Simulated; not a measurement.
# Band structure of H

```
H
1.0
    -1.69153    1.69153    2.05847
     1.69153   -1.69153    2.05847
     1.69153    1.69153   -2.05847
H
2
Direct
  0.90986 0.90986 0.00000
  0.09014 0.09014 0.00000
```

Atom numbers follow the list: H1, H2.

Structure from Materials Project entry mp-632291 (possibly hypothetical), not relaxed further.

Computed with DFT, r2SCAN, all-electron LAPW, scalar-relativistic.

The runs use a Γ-centred 12×12×12 k mesh, Fermi–Dirac smearing of 0.01 eV, basis error target 0.5 meV/atom, no spin polarisation.

Points in fractions of the reciprocal vectors of this cell: Γ (0, 0, 0), X (0, 0, 0.5), P (0.25, 0.25, 0.25), N (0, 0.5, 0), M (0.5, 0.5, -0.5), S (0.419, 0.581, -0.419), S0 (-0.419, 0.419, 0.419). The path joins them by straight lines in the order Γ–X–P–N–Γ–M–S–S0–Γ; legs that retrace an earlier one aren't tabulated. Energies are in eV from the top of the valence band.

(1) List the levels at X between -5 and 5 eV.

(2) List the levels at S between -5 and 5 eV.

(3) List the levels at P between -5 and 5 eV.

(4) What is the band gap?

## Answers

(1) -0.61.

(2) -0.08.

(3) -0.49.

(4) 9.65 eV, indirect from M (0.5, 0.5, -0.5) to N (0, 0.5, 0).

Run time: the run behind this (2 atoms in its input) took 16 s on one thread (processor not recorded). The program was a development build.
